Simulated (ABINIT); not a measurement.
# AlIr in ABINIT: convergence with boxcutmin

Input of the first run (boxcutmin 1.3); the others differ in this setting and in those tied to it:

Contents of run.abi:

```
# Pseudopotentials
pp_dirpath "./"
pseudos "Ir.GGA_PBE-JTH.xml, Al.GGA_PBE-JTH.xml"

# Structure
acell 3*1.0
rprim
     5.6588885317     0.0000000000     0.0000000000
     0.0000000000     5.6588885317     0.0000000000
     0.0000000000     0.0000000000     5.6588885317
ntypat 2
znucl 77 13
natom 2
typat 1 2
xred
     0.5131490000     0.5035390000     0.4860590000
     0.0136630000    -0.0003960000     0.0004510000
chkprim 0
chksymtnons 0
tolsym 1.0e-6

# Plane-wave basis
ecut 16.0
pawecutdg 32.0
pawxcdev 0

# k points
kptopt 1
ngkpt 9 9 9
nshiftk 1
shiftk 0.0 0.0 0.0

# Exchange and correlation
ixc 15

# Bands and occupations
nband 13
occopt 7
tsmear 0.00367493

# SCF cycle
nstep 100
tolvrs 1.0e-9
boxcutmin 1.3

# Output
iomode 3
prtwf 0
prtden 0
prteig 0
prtebands 0
```

Potentials or basis: JTH PAW PBE v2.0.

Launch:

```sh
$ abinit run.abi > log 2>&1
```

The cell isn't the ideal one: atoms moved at random, drawn with an rms of 0.05 Å.

The cell comes from a database or a generator and needn't be the stable form of this composition.

Hardware: 1 thread of Arm Neoverse V1 (shared host).

**Question.** The values tried are 1.3, 1.5, 1.7, 1.85, 2, 2.3, 2.7, loosest first. From which on does the largest force stay within 0.005 eV/Å of the tightest run that finished?

**Answer.** From 1.7 on.

| boxcutmin | energy less the tightest run, at zero smearing (meV/atom) | pressure (GPa) | largest force (eV/Å) | SCF cycles | CPU time (s) | peak memory (GiB) |
| --- | --- | --- | --- | --- | --- | --- |
| 1.3 | -0.12 | 7.99 | 0.340 | 10 | 41 | 0.17 |
| 1.5 | -0.07 | 7.95 | 0.359 | 10 | 41 | 0.17 |
| 1.7 | -0.14 | 7.95 | 0.349 | 10 | 49 | 0.18 |
| 1.85 | 0.02 | 7.91 | 0.354 | 10 | 53 | 0.18 |
| 2 | 0.02 | 7.91 | 0.354 | 10 | 73 | 0.18 |
| 2.3 | -0.07 | 7.93 | 0.353 | 11 | 79 | 0.19 |
| 2.7 | 0.00 | 7.94 | 0.353 | 11 | 120 | 0.19 |

Against the tightest run, the energy stays within 1 meV/atom from 1.3 on; the pressure stays within 0.1 GPa from 1.3 on. The tightest run that finished is the yardstick and may itself not be fully converged.

Caveat, for the tightest run too: the PAW data sets were made with another functional, which shifts forces and pressure a little. Spin-orbit coupling is left out, which matters for the levels of Ir.
